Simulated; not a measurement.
A plane-wave DFT run (scalar-relativistic PAW potentials unless the input names others): input and command.

```yaml
crystal:
  lattice:
    - [2.7109543796, 0.0, 0.0]
    - [0.0, 2.7109543796, 0.0]
    - [0.0, 0.0, 3.7312055592]
  atoms:
    - { symbol: V, position: [0.5, 0.5, 0.5] }
    - { symbol: Ir, position: [0.0, 0.0, 0.0] }
basis:
  ecutwfc: 420
kpoints:
  mp_grid: { grid: [16, 16, 12] }
hamiltonian:
  xc: pbe
scf:
  occupations: { method: fermi_dirac, width: 2.0 }
  max_iter: 75
output:
  forces: true
  eigenvalues: true
  stress: true
```

```bash
dft run input.yaml --threads 1 --pin off --max-ram 1331MiB --backend cpu --events-out ev --progress --plain --runs-dir out
```

Abridged log:
```
Basis set: ecut = 420 eV, 529 PW (Γ), exchange–correlation on 40×40×50 points (8 copies of the dense FFT grid, shifted against one another)
Bands: 33, of which v1, the nominal top of the filled ones, is band 15 counted from 1 (14 counted from 0)
Symmetry: 16 space group operations
k-points: 315 of 3072
SCF iter   1: F=—  HF=-14862.036206 eV  |F-HF|=—  |Δ(HF+E_count)|=         —  Δρ=1.41e-1  dr2=7.63e0  ethr=1.77e-3  ⟨swp⟩=5.5  Hψ=42918  notcnv=0
SCF iter   2: F=—  HF=-14861.592836 eV  |F-HF|=—  |Δ(HF+E_count)|=   4.43e-1  Δρ=9.76e-2  dr2=4.10e0  ethr=1.77e-3  ⟨swp⟩=1.0  Hψ=12915  notcnv=0
SCF iter   3: F=—  HF=-14861.133224 eV  |F-HF|=—  |Δ(HF+E_count)|=   4.60e-1  Δρ=2.01e-2  dr2=1.15e-1  ethr=1.77e-3  ⟨swp⟩=1.0  Hψ=10395  notcnv=0
SCF iter   4: F=—  HF=-14861.111743 eV  |F-HF|=—  |Δ(HF+E_count)|=   2.15e-2  Δρ=2.63e-3  dr2=2.57e-3  ethr=3.84e-4  ⟨swp⟩=1.0  Hψ=12859  notcnv=0
SCF iter   5: F=—  HF=-14861.111894 eV  |F-HF|=—  |Δ(HF+E_count)|=   1.51e-4  Δρ=6.40e-4  dr2=6.39e-5  ethr=8.55e-6  ⟨swp⟩=1.0  Hψ=10425  notcnv=0
SCF iter   6: F=—  HF=-14861.111871 eV  |F-HF|=—  |Δ(HF+E_count)|=   2.24e-5  Δρ=2.36e-4  dr2=1.52e-5  ethr=2.13e-7  ⟨swp⟩=2.1  Hψ=15696  notcnv=0
SCF iter   7: F=—  HF=-14861.111869 eV  |F-HF|=—  |Δ(HF+E_count)|=   2.50e-6  Δρ=2.86e-5  dr2=1.38e-7  ethr=5.07e-8  ⟨swp⟩=1.0  Hψ=10395  notcnv=0
SCF iter   8: F=-14861.111869 eV  HF=-14861.111869 eV  |F-HF|=1.56e-9  |Δ(HF+E_count)|=   2.87e-8  Δρ=2.75e-6  dr2=1.82e-9  ethr=3.33e-10  ⟨swp⟩=4.6  Hψ=31544  notcnv=0
SCF 1 converged in 8 iterations: F = -14861.111869 eV  dr2 = 1.82e-9
SCF converged after 8 iterations
Free energy (F): -14861.111869 eV
Harris-Foulkes:  -14861.111869 eV  (|F-HF|=1.56e-9)
Internal energy: -14839.620113 eV  (E = F + TS)
E sigma→0 (E₀):  -14850.365991 eV
Entropy (-TS):   -21.491756 eV (-10745.878 meV/atom)
Fermi energy:    22.163843 eV
--- Forces (eV/Å), atoms counted from 1 ---
  atom   1  V      0.00000000     0.00000000     0.00000000
  atom   2  Ir     0.00000000     0.00000000     0.00000000
--- Stress (GPa, compression-positive) ---
       68.163257       0.000000       0.000000
        0.000000      68.163257       0.000000
        0.000000       0.000000      68.278419
  P = ⅓ Tr σ = 68.2016 GPa (682.016 kbar)
```

Problem. What is wrong with this input?

Solution. The fault is a smearing of electronvolts (scf.occupations: {"method": "gaussian", "width": 0.1} → {"method": "fermi_dirac", "width": 2.0}, the first being the value of the sound run). Setting it back cures it. The run converged all the same, with an energy at zero smearing 827 meV/atom below the reference's, pressure 68.20 GPa, largest force 0.000 eV/Å, no gap on the mesh, so convergence alone doesn't show that an input is right. A reference run on usual settings, whose relaxation ended at this geometry, converged, and the end of its own relaxation has pressure 3.69 GPa, largest force 0.000 eV/Å, no gap on the mesh (its cell was held, or driven to that pressure on purpose).

Run times: of two timed runs behind this (inputs of 2 atoms), the shorter needed 15 s of wall time and the longer 53 s, on one thread (processor not recorded). Of these: PBE cell relaxation, 53 s. The program was a development build.
